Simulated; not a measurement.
**Li$_{2}$HfN$_{2}$ (P-3m1), stationary points along a deformation path**

The calculation used DFT PBE, scalar-relativistic, plane waves, PAW. The runs took a 420 eV cutoff, a Γ-centred 12×12×6 mesh and Gaussian smearing (0.05 eV). Spin–orbit coupling is left out, which matters for the heavy elements here. No spin polarisation. Energies are free energies at this smearing, counted from the undisturbed cell; pressure is positive in compression.

The starting cell (as given, not relaxed at this level; it stands at 4.0 GPa, and it needn't be the usual structure):

```
Li Hf N
1.0
     3.23712    0.00000    0.00000
    -1.61856    2.80343    0.00000
     0.00000    0.00000    5.42360
Li Hf N
2 1 2
Direct
  0.66667 0.33333 0.38279
  0.33333 0.66667 0.61721
  0.00000 0.00000 0.00000
  0.66667 0.33333 0.77938
  0.33333 0.66667 0.22062
```

At fixed volume and fractional coordinates, lengths along (0.000, 0.000, 1.000) are scaled against those across it; ρ is that ratio over its starting value. V = 9.844 Å³/atom. Δσ is the stress along the axis less the mean stress across it (compression positive).

| ρ | ΔE (meV/atom) | Δσ (GPa) | space group |
| --- | --- | --- | --- |
| 0.800 | 203.6 | 42.13 | P-3m1 |
| 0.850 | 111.2 | 32.14 | P-3m1 |
| 0.920 | 30.1 | 17.54 | P-3m1 |
| 0.960 | 7.1 | 8.74 | P-3m1 |
| 1.000 | 0.0 | -0.39 | P-3m1 |
| 1.050 | 12.5 | -12.25 | P-3m1 |
| 1.100 | 47.3 | -24.49 | P-3m1 |
| 1.200 | 178.7 | -49.68 | P-3m1 |
| 1.300 | 382.0 | -73.90 | P-3m1 |

Problem. How does the stress give the slope of the energy, and where is the energy stationary?

Solution. Along the path d ln(length) is 2/3 d ln ρ on the axis and −1/3 d ln ρ across it, so dE/d ln ρ = −(2/3) V Δσ: the energy falls with ρ where Δσ is positive. Δσ vanishes or changes sign between ρ = 0.960 and 1.000, a minimum (near 1.00 by linear interpolation). Pairs of stationary points between two samples would go unseen, and could change a minimum read from distant neighbours into a maximum.

Problem. Integrate that slope from ρ = 1 to 0.850 by the trapezoid rule.

Solution. With V/N in Å³ and 1 eV/Å³ = 160.2 GPa the slopes at ρ = 1.000, 0.960, 0.920, 0.850 are 16, -358, -718, -1317 meV/atom per unit of ln ρ. The steps add 7.0 + 22.9 + 80.5 = 110.4 meV/atom, against 111.2 from the energies; the trapezoid rule misses the curvature of the slope within each step.

Forces appear on the atoms along this scan, and letting them relax would lower the energy and soften the response. The gap closes along the scan, which can put kinks into the curve.

Time and hardware: 9 of the runs behind this (PBE single point; inputs of 5 atoms) took 5.8 to 7.2 s of wall time each (median 6.5 s), on one thread (processor not recorded). The program was a development build.
